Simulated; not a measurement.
Take a crystal in which Se has been replaced by S on all its sites, with the cell rescaled by a rough guess (in some cases also distorted within its space group) and nothing relaxed:

```
CELL_PARAMETERS angstrom
0.00000 3.23801 3.23801
3.23801 0.00000 3.23801
3.23801 3.23801 0.00000
ATOMIC_POSITIONS crystal
Na 0.25000 0.25000 0.25000
Na 0.75000 0.75000 0.75000
S 0.00000 0.00000 0.00000
```

Level of theory: DFT PBEsol, scalar-relativistic, plane waves, PAW.

Settings: cutoff 420 eV, Γ-centred mesh 8×8×8 on the computed 3-atom cell, Gaussian smearing of 0.02 eV; no spin polarisation.

(1) Will this cell want to expand or contract, and how hard?

(2) Is it a metal on this mesh?

(3) What is its energy against the elements in their standard states?

Results:

(1) The pressure is 0.4 GPa (positive in compression), so the cell would expand.

(2) No: the gap is 2.47 eV, the least direct gap 2.47 eV.

(3) -1.072 eV/atom at this unrelaxed geometry, with the elements in the same functional.

Cost: 3 timed runs behind this took 2.1 to 4.3 s of wall time each, on 1 to 8 threads (processor not recorded). Of these: PBEsol single point, 2.1 s on one thread. The program was a development build.
